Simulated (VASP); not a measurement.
# HgS: convergence, band structure

HgS, P3_221 (no. 154), 6 atoms in the cell. LDA; PAW potentials Hg, S (LDA set). VASP 6.6.1.

Wanted: band energies at the path's corners within 0.02 eV; smallest gap over path and mesh within 0.01 eV.

What the run is for: bands; Route: KPOINTS_OPT.

Caution: the series after EDIFF ran at its loose choice, so their scatter is partly unfinished convergence.

Band energies at the path's corners: the two highest filled and two next bands alone, counted from the valence top.

POSCAR:
```
HgS
1.0
    4.1450000000      0.0000000000      0.0000000000
   -2.0725000000      3.5896752987      0.0000000000
    0.0000000000      0.0000000000      9.4960000000
Hg S
3 3
Direct
    0.2802000000      0.2802000000      0.0000000000
    0.0000000000      0.7198000000      0.3333333333
    0.7198000000      0.0000000000      0.6666666667
    0.5111000000      0.5111000000      0.5000000000
    0.0000000000      0.4889000000      0.8333333333
    0.4889000000      0.0000000000      0.1666666667
```

The series start from Plane-wave cutoff (eV): 300; k-point mesh: 5 × 5 × 2; Electronic threshold (eV): 1e-6; Precision mode (PREC): Accurate; Bands in all (NBANDS): 43. Each series keeps the choices made before it, and each single choice may use up half of a tolerance.

## Plane-wave cutoff (eV)

| Plane-wave cutoff (eV) | Band energies at the path's corners, largest deviation (eV) | Smallest gap over path and mesh (eV) |
|---|---|---|
| 210 | 0.017 | 1.296 |
| 260 | 0.004 | 1.306 |
| 300 | 0.002 | 1.307 |
| 340 | 0.001 | 1.307 |
| 420 | 0.000 | 1.307 |
| 520 (reference) | 0.000 | 1.307 |

Chosen: 260, the loosest value from which every tighter one stays within half of the tolerance.

## k-point mesh

| k-point mesh | Band energies at the path's corners, largest deviation (eV) | Smallest gap over path and mesh (eV) |
|---|---|---|
| 2 × 2 × 1 | 0.090 | 1.247 |
| 3 × 3 × 1 | 0.028 | 1.286 |
| 3 × 3 × 2 | 0.016 | 1.294 |
| 4 × 4 × 2 | 0.005 | 1.303 |
| 5 × 5 × 2 | 0.001 | 1.306 |
| 6 × 6 × 3 | 0.000 | 1.306 |
| 8 × 8 × 3 (reference) | 0.000 | 1.306 |

Chosen: 4 × 4 × 2.

## Electronic threshold (eV)

| Electronic threshold (eV) | Band energies at the path's corners, largest deviation (eV) | Smallest gap over path and mesh (eV) |
|---|---|---|
| 0.001 | 0.003 | 1.305 |
| 0.0001 | 0.003 | 1.304 |
| 1e-5 | 0.000 | 1.303 |
| 1e-6 | 0.000 | 1.303 |
| 1e-7 (reference) | 0.000 | 1.303 |

Chosen: 0.001.

## Precision mode (PREC)

| Precision mode (PREC) | Band energies at the path's corners, largest deviation (eV) | Smallest gap over path and mesh (eV) | Time (s) |
|---|---|---|---|
| SingleN | 0.000 | 1.305 | 11 |
| Normal | 0.000 | 1.305 | 12 |
| Accurate (reference) | 0.000 | 1.305 | 17 |

Chosen: SingleN.

## Bands in all (NBANDS)

| Bands in all (NBANDS) | Band energies at the path's corners, largest deviation (eV) | Smallest gap over path and mesh (eV) | Time (s) |
|---|---|---|---|
| 29 | 0.024 | 1.304 | 7.9 |
| 30 | 0.005 | 1.305 | 9.0 |
| 31 | 0.005 | 1.305 | 8.4 |
| 33 | 0.006 | 1.305 | 9.0 |
| 43 | 0.005 | 1.305 | 11 |
| 53 (reference) | 0.000 | 1.302 | 12 |

Chosen: 30.

All of these runs have EDIFF = 0.001, as chosen above, so part of the differences may be unfinished self-consistency or another electronic state.

## All choices together

| Input | Band energies at the path's corners, largest deviation (eV) | Smallest gap over path and mesh (eV) | Time (s) |
|---|---|---|---|
| the program's defaults (naive) | 0.004 | 1.304 | 23 |
| chosen settings | 0.004 | 1.305 | 9.0 |
| reference settings throughout | 0.000 | 1.308 | 531 |

The tolerance is met.

## The input

INCAR:
```
SYSTEM = HgS
GGA = CA ; ISMEAR = 0
SIGMA = 0.03 ; LWAVE = .FALSE.
LCHARG = .FALSE. ; NBANDS = 30
PREC = SingleN ; LASPH = .TRUE.
LREAL = .FALSE. ; ALGO = Normal
EDIFF = 0.001 ; NELM = 120
GGA_COMPAT = .FALSE. ; ENCUT = 260
EFERMI = MIDGAP
```

KPOINTS:
```
Automatic mesh
0
Gamma
  4 4 2
  0 0 0
```

KPOINTS_OPT:
```
path GMKGALHA,LM,KH
5
line-mode
reciprocal
 0.0000000000  0.0000000000  0.0000000000  G
 0.5000000000  0.0000000000  0.0000000000  M

 0.5000000000  0.0000000000  0.0000000000  M
 0.3333333333  0.3333333333  0.0000000000  K

 0.3333333333  0.3333333333  0.0000000000  K
 0.0000000000  0.0000000000  0.0000000000  G

 0.0000000000  0.0000000000  0.0000000000  G
 0.0000000000  0.0000000000  0.5000000000  A

 0.0000000000  0.0000000000  0.5000000000  A
 0.5000000000  0.0000000000  0.5000000000  L

 0.5000000000  0.0000000000  0.5000000000  L
 0.3333333333  0.3333333333  0.5000000000  H

 0.3333333333  0.3333333333  0.5000000000  H
 0.0000000000  0.0000000000  0.5000000000  A

 0.5000000000  0.0000000000  0.5000000000  L
 0.5000000000  0.0000000000  0.0000000000  M

 0.3333333333  0.3333333333  0.0000000000  K
 0.3333333333  0.3333333333  0.5000000000  H
```

Commands:
```
cat potpaw_LDA.64/Hg/POTCAR potpaw_LDA.64/S/POTCAR > POTCAR
mpirun -np 1 vasp_std > vasp.out
```

The naive input happens to agree within the tolerance here, in 23 s.

Limits: LDA gaps are mostly well below measured ones; spin-orbit coupling is off, though it shifts bands of the heavy elements by a tenth of an eV or more; 5 points a segment give these numbers, but are too few to draw the bands.

The chosen input took VASP 6.6.1 9.0 s on 1 core (Intel Xeon 6975P-C (Granite Rapids)), a shared host.

## An input that fails: cutoff far too low

It runs to its end, but against the unchanged starting input it is off by 2.510 eV in the band energies at the path's corners, 1.307 eV in the smallest gap over path and mesh.

Changes against the starting input:
```
- NELM = 120
- ENCUT = 300
+ NELM = 96
+ ENCUT = 90
```
